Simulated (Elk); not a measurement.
## Ba (Fm-3m): loss function against momentum transfer

```yaml
crystal:
  lattice:
    - [0.00000, 3.23267, 3.23267]
    - [3.23267, 0.00000, 3.23267]
    - [3.23267, 3.23267, 0.00000]
  atoms:
    - { symbol: Ba, position: [0.00000, 0.00000, 0.00000] }
```

The conventional cell has a = 6.465 Å, b = 6.465 Å, c = 6.465 Å, α = 90.00°, β = 90.00°, γ = 90.00°.

Level of theory, where no other is named: LDA, all-electron APW+lo in Elk 11.2.3 with local patches, scalar-relativistic. k mesh 6×6×6, line width of 0.190 eV, RKmax 7.5. Cell and positions are as listed in the database, not relaxed. This phase needn't be the one found at ambient conditions.

Random-phase approximation with local fields up to 2.5 bohr⁻¹ and an energy cutoff (emaxrf) of 41 eV, q along [100], window to 30 eV, curves smoothed by a further Gaussian of 0.3 eV.

Q: Where does the highest loss peak inside the window lie at each momentum transfer?

A: 

```csv
q (Å⁻¹),peak (eV),height
0.324,6.78,1.49
0.648,24.66,0.91
0.972,22.40,0.82
```

The highest peak can change from one feature to another as q grows.

Q: Tabulate −Im 1/ε(q, E).

A: 

| E (eV) | q = 0.32 | q = 0.65 | q = 0.97 |
| --- | --- | --- | --- |
| 0.8 | 0.035 | 0.048 | 0.056 |
| 1.4 | 0.069 | 0.100 | 0.123 |
| 2.0 | 0.111 | 0.191 | 0.210 |
| 2.6 | 0.165 | 0.287 | 0.310 |
| 3.2 | 0.255 | 0.380 | 0.376 |
| 3.8 | 0.419 | 0.456 | 0.318 |
| 4.4 | 0.490 | 0.404 | 0.229 |
| 5.0 | 0.689 | 0.413 | 0.231 |
| 5.6 | 0.870 | 0.477 | 0.272 |
| 6.2 | 1.244 | 0.723 | 0.387 |
| 6.8 | 1.489 | 0.904 | 0.422 |
| 7.4 | 1.364 | 0.757 | 0.354 |
| 8.0 | 1.195 | 0.669 | 0.394 |
| 8.6 | 0.887 | 0.761 | 0.368 |
| 9.2 | 0.505 | 0.731 | 0.396 |
| 9.8 | 0.327 | 0.838 | 0.450 |
| 10.4 | 0.263 | 0.575 | 0.573 |
| 11.0 | 0.153 | 0.272 | 0.602 |
| 11.6 | 0.104 | 0.150 | 0.383 |
| 12.2 | 0.075 | 0.101 | 0.242 |
| 12.8 | 0.055 | 0.087 | 0.223 |
| 13.4 | 0.056 | 0.090 | 0.190 |
| 14.0 | 0.101 | 0.123 | 0.205 |
| 14.6 | 0.181 | 0.201 | 0.266 |
| 15.2 | 0.252 | 0.277 | 0.308 |
| 15.8 | 0.280 | 0.276 | 0.275 |
| 16.4 | 0.316 | 0.280 | 0.258 |
| 17.0 | 0.299 | 0.272 | 0.226 |
| 17.6 | 0.312 | 0.277 | 0.226 |
| 18.2 | 0.312 | 0.260 | 0.213 |
| 18.8 | 0.272 | 0.240 | 0.211 |
| 19.4 | 0.343 | 0.319 | 0.297 |
| 20.0 | 0.486 | 0.455 | 0.391 |
| 20.6 | 0.370 | 0.338 | 0.310 |
| 21.2 | 0.463 | 0.472 | 0.463 |
| 21.8 | 0.625 | 0.668 | 0.704 |
| 22.4 | 0.685 | 0.811 | 0.822 |
| 23.0 | 0.680 | 0.737 | 0.657 |
| 23.6 | 0.679 | 0.697 | 0.621 |
| 24.2 | 0.833 | 0.848 | 0.749 |
| 24.8 | 0.978 | 0.907 | 0.767 |
| 25.4 | 0.774 | 0.618 | 0.504 |
| 26.0 | 0.458 | 0.382 | 0.312 |
| 26.6 | 0.393 | 0.346 | 0.303 |
| 27.2 | 0.364 | 0.350 | 0.338 |
| 27.8 | 0.481 | 0.446 | 0.409 |
| 28.4 | 0.508 | 0.457 | 0.411 |
| 29.0 | 0.454 | 0.416 | 0.374 |
| 29.6 | 0.358 | 0.332 | 0.311 |

Keep in mind: coarse k mesh; this read-out of Elk was held against a second program or published values on a few crystals only; spectra summed at the mesh points alone; local fields cut at few waves; the k mesh is coarse, so small wiggles aren't features, and a higher peak can lie above the window.

Time and hardware: 3 timed runs behind this took 4.1 to 4.4 min of wall time each, on one thread of Arm Neoverse V2. Launch command: `OMP_NUM_THREADS=1 elk`. The hosts were shared, so the times are rough.
